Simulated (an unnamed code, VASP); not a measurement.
One calculation of W2C, two programs

```
W C
1.0
     3.07005    0.00000    0.00000
    -1.53502    2.65874    0.00000
     0.00000    0.00000    4.67843
W C
2 1
Direct
  0.66667 0.33333 0.25367
  0.33333 0.66667 0.74633
  0.00000 0.00000 0.00000
```

The cell comes from a database or a generator and needn't be the stable form of this composition.

Alike in both runs: task single point; functional HSE(alpha, omega); k mesh 5 × 5 × 3; occupations fermi-dirac, width 0.05 eV; no spin polarisation.

```csv
,VASP,unnamed code
version,VASP 6.6.1,unnamed code
potentials or method,"VASP PAW PBE potentials, release 64 (W_sv, C)",unnamed-code PAW
plane-wave cutoff (eV),520,420
valence electrons in the cell,32,32
```

The unnamed code gave:

```
gap on the k mesh at the Fermi level (eV)       : none
pressure (GPa)                                  : -15.2
largest component of the traceless stress (GPa) : 0.52
rms of the force components (eV/Å)              : 0.459
```

Estimate VASP's values.

gap on the k mesh at the Fermi level (eV): none; pressure (GPa): -15.6; largest component of the traceless stress (GPa): 0.39; rms of the force components (eV/Å): 0.444.

Atom by atom the forces differ by 0.016 eV/Å (rms over components). A gap of «none» marks a metal or a gap that the smearing closes.

Caveats: the k mesh is coarse (spacing up to 0.47 Å⁻¹), so the values aren't converged, least of all with exact exchange; the PAW data sets were made with another functional, which shifts forces and pressure a little (VASP); the PAW data sets come from PBE, with cores solved anew for the run's functional, which leaves a small shift of forces and pressure (unnamed code); the thresholds are loose for stress (unnamed code). The runs have no spin-orbit coupling, so splittings on W are missing.

Cost of the runs:

- unnamed code: 11 s of wall time on 1 NVIDIA H100 GPU, with 2 threads of an AMD EPYC 7R13 (Zen 3).

Each time is that of a single run on a shared host, so it is rough. A run may also have computed things that aren't shown. The unnamed code was a development build. These times show the scale of the cost.
